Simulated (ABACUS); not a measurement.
The system is HfRu.

```xyz
2
Lattice="3.2330 0.0000 0.0000 0.0000 3.2330 0.0000 0.0000 0.0000 3.2330" Properties=species:S:1:pos:R:3 pbc="T T T"
Hf    0.0000    0.0000    0.0000
Ru    1.6165    1.6165    1.6165
```

| Property | Result |
| --- | --- |
| Program | ABACUS 3.10.1 |
| Task | single point |
| Functional | PBE |
| Potentials or basis | PseudoDojo NC SR 0.4.1 PBE standard |
| Cutoff | 1143 eV |
| Density cutoff | 4572 eV |
| Basis | plane waves |
| k mesh | 8 × 8 × 8 |
| Occupations | fermi-dirac, width 0.05 eV |
| Spin | no spin polarisation |

On this cell: pressure 2.9 GPa; largest force zero by symmetry; band gap on the k mesh none (metal or under the smearing width).

The same run follows on a disturbed copy (atoms moved at random, drawn with an rms of 0.05 Å):

```xyz
2
Lattice="3.2330 0.0000 0.0000 0.0000 3.2330 0.0000 0.0000 0.0000 3.2330" Properties=species:S:1:pos:R:3 pbc="T T T"
Hf   -0.0171   -0.0347    0.0443
Ru    1.5897    1.6250    1.6150
```

Problem. What changes?

Solution. The energy (extrapolated to zero smearing) moves by -3.9 meV/atom; pressure 3.1 GPa; largest force 0.430 eV/Å; band gap on the k mesh none (metal or under the smearing width).

Forces in eV/Å, atoms in the order of the input:
```
Hf  -0.066  0.292 -0.309
Ru   0.066 -0.292  0.309
```

Stress tensor (GPa, compression positive):
```
 3.10 -0.03  0.03
-0.03  3.04 -0.12
 0.03 -0.12  3.03
```

The energy falls, though the first cell shows no forces: that form is unstable against this distortion, unless noise or another electronic state is at work.

Time and hardware: of two timed runs behind this (PBE single point; inputs of 2 atoms), the shorter took 6.7 s of wall time and the longer 44 s, on 4 MPI ranks of Intel Xeon Platinum 8488C (Sapphire Rapids). Launch command: `OMP_NUM_THREADS=1 mpirun -np 4 abacus > log`. The hosts were shared, so the times are rough.
